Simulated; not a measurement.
AgAu under changes of volume

One of the cells (17.408 Å³/atom); the others are scaled copies at fixed shape and fractional positions:

```
Au Ag
1.0
     1.45759    0.84154    4.73064
    -1.45759    0.84154    4.73064
     0.00000   -1.68308    4.73064
Au Ag
1 1
Direct
  0.50000 0.50000 0.50000
  0.00000 0.00000 0.00000
```

The cell comes from a database or a generator and needn't be the stable form of this composition.

| Quantity | Value |
| --- | --- |
| Program | unnamed code |
| Functional | PBEsol |
| Potentials or basis | built-in PAW |
| Cutoff | 420 eV (not typed: the program's choice for these potentials) |
| k mesh | 11 × 11 × 11 |
| Occupations | fermi-dirac, width 0.05 eV |
| Spin | no spin polarisation |

| volume (Å³/atom) | energy over the lowest point (meV/atom) | pressure (GPa) |
| --- | --- | --- |
| 16.364 | 5.19 | 4.1 |
| 16.712 | 0.00 | 0.7 |
| 17.060 | ? | ? |
| 17.408 | 9.22 | -4.7 |
| 17.756 | 21.94 | -6.9 |
| 18.104 | 39.11 | -8.8 |
| 18.453 | 60.14 | -10.5 |

Q: What does the run at 17.060 Å³/atom give?

A: Energy over the lowest point 1.64 meV/atom; pressure -2.2 GPa.

Worked out: A Birch-Murnaghan fit of order 3 (a polynomial in V^(-2/3)) to the other rows has its minimum at 16.80 Å³/atom with B0 = V·E''(V) = 147 GPa and B' = 5.9 at fixed shape and positions, which overstates the stiffness. It gives 1.64 meV/atom at 17.060 Å³/atom, against the run's 1.64, and -dE/dV = -2.2 GPa, against -2.2.

Energies are extrapolated to zero smearing.

Caveats: the PAW data sets come from PBE, with cores solved anew for the run's functional, which leaves a small shift of forces and pressure.

Time and hardware: 7 timed runs behind this (PBEsol single point; inputs of 2 atoms) took 3.3 to 5 s of wall time each (median 3.4 s), on one thread of Intel Xeon at 2.3 GHz. Launch command: `dft run input.yaml --threads 1 --pin off --max-ram 3584MiB --backend cpu --events-out ev --progress --plain --runs-dir out`. The hosts were shared, so the times are rough. The program was a development build.
